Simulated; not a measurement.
CaZn$_{2}$Sb$_{2}$: strain energy, fitted

CaZn$_{2}$Sb$_{2}$, P-3m1, a = 4.411 Å, c = 7.343 Å. The structure is a COD entry; whether it is the stable form wasn't checked. The program: PBEsol, PAW, 420 eV, Γ-centred 12×12×6 mesh on 5 atoms, Gaussian smearing 0.10 eV; no spin polarisation. Series: strain along c alone, the other axes held, atoms relaxed; x is the strain in per cent. y is the free energy over the unstrained cell, V0 = 24.746 Å³/atom.

```
x (%) y (meV/atom)
 -3.0             ?
 -2.0          2.40
 -1.0          0.58
  0.0          0.00
  1.0          0.61
  2.0          2.38
  3.0          5.25
```

**Question.** Fit y = c2 x² + c3 x³ to the other rows, turn c2 into a modulus, and predict the missing energy.

**Answer.** Least squares on the rows shown. y = 0.5944 x² − 0.003291 x³. In eV per unit strain² c2 is 5.944; this is C33 with relaxed ions (E = ½ C33 V0 ε²): 2 × 5.944 × 160.2 / (24.746) = 77 GPa. At x = -3.0 the fit asked for gives 5.44 meV/atom. The run gave 5.53 meV/atom, so the fit is 0.09 meV/atom too low, a small miss on the scale of the series.

Wall time of the runs with 5 atoms in the input, where recorded: PBEsol single point, 30 s; PBEsol relaxation (6 runs), 1.8 to 2.7 min each. They ran on one thread of Arm Neoverse V1. This isn't a like-for-like benchmark. The hosts were shared, and the program was a development build.
